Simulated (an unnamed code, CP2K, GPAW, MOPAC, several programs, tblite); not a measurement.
## What each method gives for HgF₂ (Fm-3m)

A 3-atom cell of HgF₂ started from a crystallographic database, relaxed with r2SCAN+rVV10 in the unnamed code, was computed with several methods. It is cubic, Fm-3m (No. 225); a = 5.520 Å in the conventional setting, 14.02 Å³ an atom. Around Hg lie 8 F at 2.39 Å; around F lie 4 Hg at 2.39 Å. (Simulation; spin polarisation is off.)

```yaml
crystal:
  lattice:
    - [0.00000, 2.76010, 2.76010]
    - [2.76010, 0.00000, 2.76010]
    - [2.76010, 2.76010, 0.00000]
  atoms:
    - { symbol: Hg, position: [0.00000, 0.00000, 0.00000] }
    - { symbol: F, position: [0.25000, 0.25000, 0.25000] }
    - { symbol: F, position: [0.75000, 0.75000, 0.75000] }
```

Gaps and times are for a single point on this cell; volume and bulk modulus come from each method's own relaxation or energy curve at fixed shape. Times are rough, from shared hosts (Arm Neoverse V1), and each method has its own mesh and cell size. A star marks a curve whose lowest point is an end point. PM6 (MOPAC), PM7 (MOPAC), GFN1-xTB (tblite), GFN2-xTB (tblite) treat a cluster of cells at its zone centre, which samples few k points: where these miss a band edge, the gap comes out too large for that reason alone. Gaps from k meshes are read at a limited set of points (mesh, symmetry points, PBE's band edges), so each method's own least gap may be somewhat smaller. xTB and the PM methods were fitted mostly to molecules, and can miss a solid's gap by electronvolts. Minimal bases can be far off for gaps. GLLB-SC's gap includes the derivative discontinuity. d marks a direct gap, i an indirect one (no mark: not told apart), a dash a value that wasn't computed or didn't pass its checks.

```json
{"method": "light PBE (260 eV and a coarse mesh)", "kind": "light plane-wave", "gap (eV)": "0.96 i", "own volume (Å³/atom)": "–", "bulk modulus (GPa)": "–", "atoms computed": "3", "processor time": "0.8 s"}
{"method": "PBE", "kind": "semilocal", "gap (eV)": "0.94 d", "own volume (Å³/atom)": "–", "bulk modulus (GPa)": "–", "atoms computed": "3", "processor time": "2 s"}
{"method": "GFN1-xTB (tblite)", "kind": "tight binding", "gap (eV)": "0.94", "own volume (Å³/atom)": "–", "bulk modulus (GPa)": "–", "atoms computed": "96", "processor time": "–"}
{"method": "PM7 (MOPAC)", "kind": "semi-empirical", "gap (eV)": "7.06", "own volume (Å³/atom)": "–", "bulk modulus (GPa)": "–", "atoms computed": "96", "processor time": "–"}
{"method": "PM6 (MOPAC)", "kind": "semi-empirical", "gap (eV)": "7.32", "own volume (Å³/atom)": "–", "bulk modulus (GPa)": "–", "atoms computed": "96", "processor time": "–"}
{"method": "r2SCAN", "kind": "semilocal", "gap (eV)": "1.50 d", "own volume (Å³/atom)": "–", "bulk modulus (GPa)": "–", "atoms computed": "3", "processor time": "4.6 s"}
{"method": "GFN2-xTB (tblite)", "kind": "tight binding", "gap (eV)": "3.69", "own volume (Å³/atom)": "13.32", "bulk modulus (GPa)": "19", "atoms computed": "96", "processor time": "–"}
{"method": "PBE/single zeta (GPAW)", "kind": "small basis", "gap (eV)": "0.56 d", "own volume (Å³/atom)": "–", "bulk modulus (GPa)": "–", "atoms computed": "3", "processor time": "–"}
{"method": "PBE/SZV (CP2K)", "kind": "small basis", "gap (eV)": "0.61 d", "own volume (Å³/atom)": "15.62*", "bulk modulus (GPa)": "92*", "atoms computed": "3", "processor time": "–"}
{"method": "GLLB-SC (GPAW)", "kind": "model potential", "gap (eV)": "2.94", "own volume (Å³/atom)": "–", "bulk modulus (GPa)": "–", "atoms computed": "3", "processor time": "–"}
{"method": "PBE/DZVP (CP2K)", "kind": "small basis", "gap (eV)": "0.86 d", "own volume (Å³/atom)": "15.14", "bulk modulus (GPa)": "91", "atoms computed": "3", "processor time": "–"}
```

Against r2SCAN (1.50 eV) and with closed or daggered gaps left aside, the nearest gap at the points sampled is that of light PBE (260 eV and a coarse mesh) (-0.54 eV) and the farthest that of PM6 (MOPAC) (+5.82 eV). r2SCAN is only a yardstick of convenience: semilocal gaps usually lie below measured ones, which GLLB-SC and hybrids aim to mend.

Spin-orbit coupling is left out; in compounds of Pb, Bi, Tl or Hg it can lower a gap by up to about 1 eV, split its edges or invert the bands.
